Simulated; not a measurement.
## AlRh: the effect of target pressure

AlRh:

```
CELL_PARAMETERS angstrom
2.97732 0.00000 0.00000
0.00000 2.97732 0.00000
0.00000 0.00000 2.97732
ATOMIC_POSITIONS crystal
Rh 0.50000 0.50000 0.50000
Al 0.00000 0.00000 0.00000
```

The cell comes from a database or a generator and needn't be the stable form of this composition.

Alike in all runs:

| Property | Result |
| --- | --- |
| Program | unnamed code |
| Task | relaxation of cell and atoms |
| Functional | PBEsol |
| Potentials or basis | built-in PAW |
| Cutoff | 420 eV (not typed: the program's choice for these potentials) |
| k mesh | 9 × 9 × 9 |
| Occupations | fermi-dirac, width 0.05 eV |
| Spin | no spin polarisation |

Each run relaxes the cell or the atoms first.

Q: One run gave: relaxed volume 12.13 Å³/atom. Which target pressure did it use?
A. 20 GPa
B. 0 GPa
C. 5 GPa
D. 10 GPa
E. 30 GPa

A: A.

```tsv
target pressure	relaxed volume (Å³/atom)
0 GPa	13.12
2 GPa	13.00
5 GPa	12.83
10 GPa	12.57
20 GPa	12.13
30 GPa	11.75
```

Caveats: the plane-wave basis is chosen anew once the cell has moved, so the energies of steps on either side of that aren't comparable; the PAW data sets come from PBE, with cores solved anew for the run's functional, which leaves a small shift of forces and pressure.

Time and hardware: 6 timed runs behind this (PBEsol cell relaxation; inputs of 2 atoms) needed 2.4 to 3.5 s of wall time each (median 2.9 s), on 2 threads of Arm Neoverse V1. Launch command: `dft run input.yaml --threads 2 --pin off --max-ram 5632MiB --backend cpu --events-out ev --progress --plain --runs-dir out`. The hosts were shared, and the program was a development build.
